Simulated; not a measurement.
Relaxing LiIn

All numbers below come from DFT PBE, scalar-relativistic, plane waves, PAW.

The start is a database structure of LiIn, space group Fd-3m (No. 227).

The final relaxation ran on this input, with the default PAW datasets:

```yaml
crystal:
  lattice:
    - [0.0, 3.393, 3.393]
    - [3.393, 0.0, 3.393]
    - [3.393, 3.393, 0.0]
  atoms:
    - { symbol: Li, position: [0.0, 0.0, 0.0] }
    - { symbol: Li, position: [0.25, 0.25, 0.25] }
    - { symbol: In, position: [0.5, 0.5, 0.5] }
    - { symbol: In, position: [0.75, 0.75, 0.75] }
basis:
  ecutwfc: 420
kpoints:
  mp_grid: { grid: [12, 12, 12] }
hamiltonian:
  xc: pbe
scf:
  occupations: { method: gaussian, width: 0.1 }
output:
  forces: true
  stress: true
  eigenvalues: true
relax:
  adjacent_minimum: "off"
  f_tol: 0.01
  max_steps: 80
  cell: { stress_tol: 0.05 }
```

Launched as:

```bash
dft run input.yaml --threads 1 --pin off --max-ram 2560MiB --backend cpu --events-out ev --progress --plain --runs-dir out
```

Time: 42 s on 1 thread of Arm Neoverse V1, with other jobs on the host, peak memory 0.41 GiB.

The program printed at the end:

```
SCF converged after 6 iterations
Free energy (F): -11606.153131 eV
Harris-Foulkes:  -11606.153131 eV  (|F-HF|=3.64e-12)
Internal energy: -11606.148709 eV  (E = F + TS)
E sigma→0 (E₀):  -11606.150920 eV
Entropy (-TS):   -0.004422 eV (-1.106 meV/atom)
Fermi energy:    7.947518 eV
--- Per-component energies (eV) ---
  E_band       = -266.942063
  E_kinetic    = 529.165440
  E_local      = -2772.588007  (includes V_loc(G=0)·N_el)
  E_nonlocal   = 665.227172
  E_hartree    = 1083.943858
  E_xc         = -452.847659
  E_vxc        = -227.336497  (∫ρ·V_xc dr)
  E_paw        = -8349.764746  (= ΣΔE_a)
  E_vpaw       = -629.297930  (= ΣTr[D̂ρ^β])
  E_aug_tail   = 0.000071  (compensation charges beyond the density's cutoff)
  E_ewald      = -2309.284837
  E_smearing   = -0.004422  (= −TS)
  E_closure    = 0.000000  (closes the sum)
  Σ components = -11606.153131   (vs F -11606.153131, Δ=0.00e0)
--- Forces (eV/Å), atoms counted from 1 ---
  atom   1  Li     0.00000000     0.00000000     0.00000000
  atom   2  Li     0.00000000     0.00000000     0.00000000
  atom   3  In     0.00000000     0.00000000     0.00000000
  atom   4  In     0.00000000     0.00000000     0.00000000
  max |Σ_I F_I| component: 2.98e-17 eV/Å
--- Stress (GPa, compression-positive) ---
       -0.002340       0.000000       0.000000
        0.000000      -0.002340       0.000000
        0.000000       0.000000      -0.002340
  P = ⅓ Tr σ = -0.0023 GPa (-0.023 kbar)
--- Relaxed structure (4 steps of the walk, 4 accepted, 1 SCFs on fresh bases) ---
  F+E_penalty+E_count = -11606.15313075 eV   max|allowed force component| = 2.891e-17 eV/Å   (the final SCF, on the basis selected at the relaxed cell)
  cell:  # Å, volume = 82.0918 Å³
    - [0.000000, 3.449503, 3.449503]
    - [3.449503, 0.000000, 3.449503]
    - [3.449503, 3.449503, 0.000000]
  atoms:
    - { symbol: Li, position: [0.000000, 0.000000, 0.000000] }
    - { symbol: Li, position: [0.250000, 0.250000, 0.25] }
    - { symbol: In, position: [0.500000, 0.500000, 0.5] }
    - { symbol: In, position: [0.75, 0.75, 0.75] }
```

Absolute energies hang on the potentials; compare differences alone.

The result has space group Fd-3m (No. 227). Li is coordinated by 4 In at 2.99 Å, 4 Li at 2.99 Å and 6 In at 3.45 Å; In is coordinated by 4 In at 2.99 Å, 4 Li at 2.99 Å and 6 Li at 3.45 Å.

Against the elements it lies at -0.27 eV/atom. The zero of energy is the elements' standard structures at the same level; no fitted shifts are applied.

For metals, differences of a few meV/atom aren't resolved.

Symmetry constrained the relaxation, so the result can be a saddle point.